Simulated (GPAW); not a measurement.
CdAg in GPAW: convergence with k mesh

Input of the first run (k mesh 2 × 2 × 2); the others differ in this setting and in those tied to it:

Contents of run.py:

```python
from ase.dft.bandgap import bandgap
from ase.io import read, write
from ase.units import GPa
from gpaw import GPAW, PW

atoms = read('POSCAR')

calc = GPAW(mode=PW(600),
            xc='PBE',
            kpts={'size': (2, 2, 2), 'gamma': True},
            occupations={'name': 'fermi-dirac', 'width': 0.05},
            setups={'Ag': '11'},
            nbands=-12,
            convergence={'density': 1e-05, 'energy': 1e-05},
            maxiter=100,
            txt='gpaw.txt')
atoms.calc = calc
energy = atoms.get_potential_energy()
forces = atoms.get_forces()
stress = atoms.get_stress()
calc.write('gs.gpw')
write('result.traj', atoms)
print(f'Energy: {energy:.6f} eV')
print('Forces (eV/A):')
print(forces.round(4))
print('Stress (GPa):', (stress / GPa).round(3))
print('Fermi level:', round(calc.get_fermi_level(), 4), 'eV')
print(f'Gap: {bandgap(calc)[0]:.4f} eV, direct: {bandgap(calc, direct=True)[0]:.4f} eV')
```

Contents of POSCAR:

```
CdAg
1.0
    3.3300000000      0.0000000000      0.0000000000
    0.0000000000      3.3300000000      0.0000000000
    0.0000000000      0.0000000000      3.3300000000
Cd Ag
1 1
Direct
    0.5000000000      0.5000000000      0.5000000000
    0.0000000000      0.0000000000      0.0000000000
```

Potentials or basis: GPAW PAW data sets (gpaw-data 1.2.1), other valence, pw.

Command:

```sh
$ OMP_NUM_THREADS=1 python run.py
```

Hardware: 1 thread of Arm Neoverse V2, with other jobs on the host.

```csv
k mesh,"energy less the tightest run, at zero smearing (meV/atom)",pressure (GPa),SCF cycles,CPU time (s),peak memory (GiB)
2 × 2 × 2,95.26,-0.05,9,2.9,0.14
3 × 3 × 3,163.15,4.23,9,2.9,0.14
4 × 4 × 4,-11.36,3.55,9,4.6,0.14
5 × 5 × 5,-10.32,4.78,9,4.6,0.14
6 × 6 × 6,38.81,4.92,9,7.4,0.15
7 × 7 × 7,-3.93,4.22,9,7.4,0.15
9 × 9 × 9,4.91,4.53,9,12,0.16
11 × 11 × 11,0.00,4.24,9,18,0.17
```

Not settled before the last step: the energy (to 1 meV/atom), the pressure (to 0.1 GPa). Meshes of other sizes hit other points, so gaps and Fermi surfaces needn't settle smoothly. The tightest run that finished is the yardstick and may itself not be fully converged.
